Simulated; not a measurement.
**Energy against total moment in MnB$_{2}$**

System: MnB$_{2}$, an experimental structure (space group P6/mmm); the cell holds 3 atoms. The computed pressure is over 10 GPa in size, so the cell is far from the computed equilibrium volume. Source: COD entry 1510756; it may be a high-temperature, high-pressure or metastable form.

```
Mn B
1.0
     3.00500    0.00000    0.00000
    -1.50250    2.60241    0.00000
     0.00000    0.00000    3.03800
Mn B
1 2
Direct
  0.00000 0.00000 0.00000
  0.33333 0.66667 0.50000
  0.66667 0.33333 0.50000
```

Atoms are numbered from 1 in the order listed.

Level of theory: DFT, PBE, PAW, plane waves, scalar-relativistic in a development build ahead of 0.2.0.

```yaml
plane_wave_cutoff: 420 eV
k_point_mesh: 9×9×8 (Γ-centred)
occupations: Fermi–Dirac smearing, 0.1 eV
valence_electrons: 21
```

The total moment includes the space between the atomic spheres.

For a metal this mesh leaves errors of several meV/atom.

The total moment of the cell is held fixed (separate Fermi levels for the two spins), shared at the start among the Mn atoms with one sign; no search for lower states follows. F is the free energy per cell, and F(lowest) that of the lowest run, the runs with a free moment included. Each row is one local solution, which need not be the lowest state at that M. The run at M = 0 starts without moments and gives the spin-unpolarised solution. The cell holds one magnetic atom, so only parallel order fits; orders in a larger cell may lie lower. The program warns that the SCF threshold is loose for stress, so pressures can be off by 0.1 GPa or more.

The run at M = 1.76 μB took 1.3 s on 2 threads of x86-64 server CPU, with other jobs on the host, peak memory 0.36 GiB.

```json
{"fixed M (μB/cell)": "0.00", "F − F(lowest) (meV/cell)": "410", "moments of Mn1 (μB)": "0.00", "pressure (GPa)": "-16.0"}
{"fixed M (μB/cell)": "0.44", "F − F(lowest) (meV/cell)": "344", "moments of Mn1 (μB)": "0.46", "pressure (GPa)": "-15.5"}
{"fixed M (μB/cell)": "0.88", "F − F(lowest) (meV/cell)": "234", "moments of Mn1 (μB)": "0.91", "pressure (GPa)": "-14.9"}
{"fixed M (μB/cell)": "1.32", "F − F(lowest) (meV/cell)": "98", "moments of Mn1 (μB)": "1.34", "pressure (GPa)": "-13.8"}
{"fixed M (μB/cell)": "1.76", "F − F(lowest) (meV/cell)": "9", "moments of Mn1 (μB)": "1.73", "pressure (GPa)": "-11.4"}
{"fixed M (μB/cell)": "2.20", "F − F(lowest) (meV/cell)": "13", "moments of Mn1 (μB)": "2.10", "pressure (GPa)": "-7.7"}
{"fixed M (μB/cell)": "2.65", "F − F(lowest) (meV/cell)": "92", "moments of Mn1 (μB)": "2.48", "pressure (GPa)": "-2.3"}
{"fixed M (μB/cell)": "3.09", "F − F(lowest) (meV/cell)": "267", "moments of Mn1 (μB)": "2.81", "pressure (GPa)": "4.5"}
{"fixed M (μB/cell)": "3.53", "F − F(lowest) (meV/cell)": "604", "moments of Mn1 (μB)": "3.10", "pressure (GPa)": "13.0"}
```

The lowest fixed-moment run is the one at M = 1.76 μB (9 meV). With the constraint released: “usual moment scaled by 0.1, free total moment [Mn1 0.45 μB]” ends at 1.95 μB, 0 meV; “usual moment, free total moment [Mn1 4.50 μB]” ends at 1.95 μB, 0 meV.
